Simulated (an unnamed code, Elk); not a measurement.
TiNi: near-edge spectrum at the Ti L2,3 edge

```
Ti Ni
1.0
     2.98807    0.00000    0.00000
     0.00000    2.98807    0.00000
     0.00000    0.00000    2.98807
Ti Ni
1 1
Direct
  0.50000 0.50000 0.50000
  0.00000 0.00000 0.00000
```

Atom numbers follow the list: Ti1, Ni2.

Conventional cell: a = 2.988 Å, b = 2.988 Å, c = 2.988 Å, α = 90.00°, β = 90.00°, γ = 90.00°. Around Ti (atom 1) lie 8 Ni at 2.59 Å. Ni (atom 2) is surrounded by 8 Ti at 2.59 Å.

The cell is the one relaxed in the Materials Project (mp-571), not relaxed further here; entries there can be hypothetical.

Spin polarisation is left out, and whether a magnetic state lies lower isn't shown here.

Computed with DFT, PBE, all-electron APW+lo, Dirac cores, scalar-relativistic bands with second-variational spin-orbit coupling (Elk 11.2.3 with local patches).

The runs use a Γ-centred 10×10×10 k mesh, Fermi–Dirac smearing of 0.272 eV, R·Kmax = 8 on the mean sphere radius, lmax = 10, no spin polarisation; the unnamed code's LAPW agrees with Elk's plain run of this crystal in finding no gap (where the two part, Elk's levels and gaps are left out); second-variational spin–orbit splittings of p shells run somewhat low.

The Ti 2p shell is put among the bands by a local orbital, and Im ε is summed over dipole transitions between independent particles: no core hole and no many-body shifts, Lorentzian width 0.27 eV, then smoothed by a Gaussian of σ = 0.45 eV. The mean is that of the xx, yy and zz components. Energies count from the threshold (the core level to the lowest empty state), 437 eV on the Kohn–Sham scale; measured edges lie higher. Transitions from the deeper spin–orbit partner start 5.7 eV higher, and overlap the range shown. Heights depend on the basis, and the smearing of the occupations adds weight just under the threshold. Peak positions grow less certain, by 1 to 2 eV, past some 12 eV over an onset, and fine ripples come from the finite k mesh.

Intensity scaled to 100 at the maximum of the mean:

| E − threshold (eV) | mean |
| --- | --- |
| -1.4 | 5 |
| -0.6 | 17 |
| 0.2 | 51 |
| 1.1 | 80 |
| 1.9 | 97 |
| 2.7 | 84 |
| 3.5 | 46 |
| 4.4 | 40 |
| 5.2 | 34 |
| 6.0 | 41 |
| 6.8 | 51 |
| 7.7 | 64 |
| 8.5 | 62 |
| 9.3 | 42 |
| 10.1 | 36 |
| 11.0 | 29 |
| 11.8 | 22 |
| 12.6 | 19 |
| 13.4 | 20 |
| 14.3 | 22 |
| 15.1 | 21 |
| 15.9 | 20 |
| 16.7 | 18 |
| 17.6 | 20 |

List the distinct peaks of the mean spectrum (prominence of 5 units or more within this range), on the full energy grid.

2.2 eV (100), 8.1 eV (69).

Wall time of the runs with 2 atoms in the input: unnamed code, 31 s. They ran on one thread (processor not recorded). The unnamed code was a development build.
